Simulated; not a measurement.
## Calculated with an electronic-structure code: CsAgF3, relaxation

The input file (plane waves):

```yaml
crystal:
  lattice:
    - [-3.256872, 3.256872, 4.276245]
    - [3.256872, -3.256872, 4.276245]
    - [3.256872, 3.256872, -4.276245]
  atoms:
    - { symbol: F, position: [0.73, 0.23, 0.96] }
    - { symbol: F, position: [0.23, 0.27, 0.5] }
    - { symbol: F, position: [0.27, 0.77, 0.04] }
    - { symbol: F, position: [0.77, 0.73, 0.5] }
    - { symbol: Ag, position: [0.5, 0.0, 0.5] }
    - { symbol: Ag, position: [0.0, 0.5, 0.5] }
    - { symbol: Cs, position: [0.25, 0.25, 0.0] }
    - { symbol: Cs, position: [0.75, 0.75, 0.0] }
    - { symbol: F, position: [0.75, 0.25, 0.5] }
    - { symbol: F, position: [0.25, 0.75, 0.5] }
  symmetry: { tolerance: 0.0003 }
kpoints:
  mp_grid: { grid: [6, 6, 6], shift: [0, 0, 0] }
magnetization:
  spin_polarized: false
scf:
  occupations: { method: cold, width: 0.0403 }
  lower_state_search: "off"
hamiltonian:
  pseudopotentials: { kind: paw }
  xc: r2scan
basis:
  ecutwfc: 500
  fft_grid_basis: typed
relax:
  max_steps: 80
  f_tol: 0.03
output:
  forces: true
  stress: true
  eigenvalues: true
  bader: true
  populations: true
  elf: true
  write_potential: true
  volumetric_format: npy
  dos:
    e_range: [-12, 8]
    de: 0.05
    projected: { site_lists: { Ag: [Ag], Cs: [Cs], F: [F] } }
checkpoint:
  read: saved_state
```

The command:

```bash
dft run input.yaml --threads 2 --pin off --max-ram 2560MiB --backend cpu --events-out ev --progress --plain --runs-dir out
```

Origin of the cell: a database entry, scaled a little.

The saved state is a converged single point of the same cell.

Steps:

```tsv
step	ΔF (meV/atom)	max force component (eV/Å)	SCF iterations	step was
1	0.0	0.126	8	accepted
2	-0.7	0.091	6	accepted
3	-1.4	0.023	8	accepted
```

Step 1, with forces in eV/Å:

```xyz
10
Lattice="-3.257 3.257 4.276 3.257 -3.257 4.276 3.257 3.257 -4.276" Properties=species:S:1:pos:R:3:forces:R:3 pbc="T T T" step=1
F     1.498    4.755    0.000   -0.126   -0.126    0.000
F     1.759    1.498    0.000    0.126   -0.126    0.000
F     1.759   -1.498    4.276    0.126    0.126    0.000
F     1.498    1.759    4.276   -0.126    0.126    0.000
Ag    0.000    3.257    0.000    0.000    0.000    0.000
Ag    3.257    0.000    0.000    0.000    0.000    0.000
Cs    0.000    0.000    2.138    0.000    0.000    0.000
Cs    0.000    0.000    6.414    0.000    0.000    0.000
F     0.000    3.257    2.138    0.000    0.000    0.000
F     3.257    0.000    2.138    0.000    0.000    0.000
```

Step 2, with forces in eV/Å:

```xyz
10
Lattice="-3.257 3.257 4.276 3.257 -3.257 4.276 3.257 3.257 -4.276" Properties=species:S:1:pos:R:3:forces:R:3 pbc="T T T" step=2
F     1.490    4.747    0.000   -0.091   -0.091    0.000
F     1.767    1.490    0.000    0.091   -0.091    0.000
F     1.767   -1.490    4.276    0.091    0.091    0.000
F     1.490    1.767    4.276   -0.091    0.091    0.000
Ag    0.000    3.257    0.000    0.000    0.000    0.000
Ag    3.257    0.000    0.000    0.000    0.000    0.000
Cs    0.000    0.000    2.138    0.000    0.000    0.000
Cs    0.000    0.000    6.414    0.000    0.000    0.000
F     0.000    3.257    2.138    0.000    0.000    0.000
F     3.257    0.000    2.138    0.000    0.000    0.000
```

Step 3, with forces in eV/Å:

```xyz
10
Lattice="-3.257 3.257 4.276 3.257 -3.257 4.276 3.257 3.257 -4.276" Properties=species:S:1:pos:R:3:forces:R:3 pbc="T T T" step=3
F     1.468    4.725    0.000    0.023    0.023    0.000
F     1.788    1.468    0.000   -0.023    0.023    0.000
F     1.788   -1.468    4.276   -0.023   -0.023    0.000
F     1.468    1.788    4.276    0.023   -0.023    0.000
Ag    0.000    3.257    0.000    0.000    0.000    0.000
Ag    3.257    0.000    0.000    0.000    0.000    0.000
Cs    0.000    0.000    2.138    0.000    0.000    0.000
Cs    0.000    0.000    6.414    0.000    0.000    0.000
F     0.000    3.257    2.138    0.000    0.000    0.000
F     3.257    0.000    2.138    0.000    0.000    0.000
```

```yaml
Free_energy_lowered_by: 1.4 meV/atom
Final_pressure: -0.63 GPa
Relaxation_steps_listed: 3
Formation_energy_elements_under_the_same_functional_gases_as_molecules_uncorrected: -2.076 eV/atom
```

Caveats: no spin, though holes on the anions or broken bonds may carry moments; the SCF threshold is looser than advised for a stress; the relaxation held the start's symmetry, so the end may be a saddle point.

It ran for 3.3 min on 2 threads of Arm Neoverse N1, with other jobs on the host, peak memory 1.2 GiB, from a saved density.
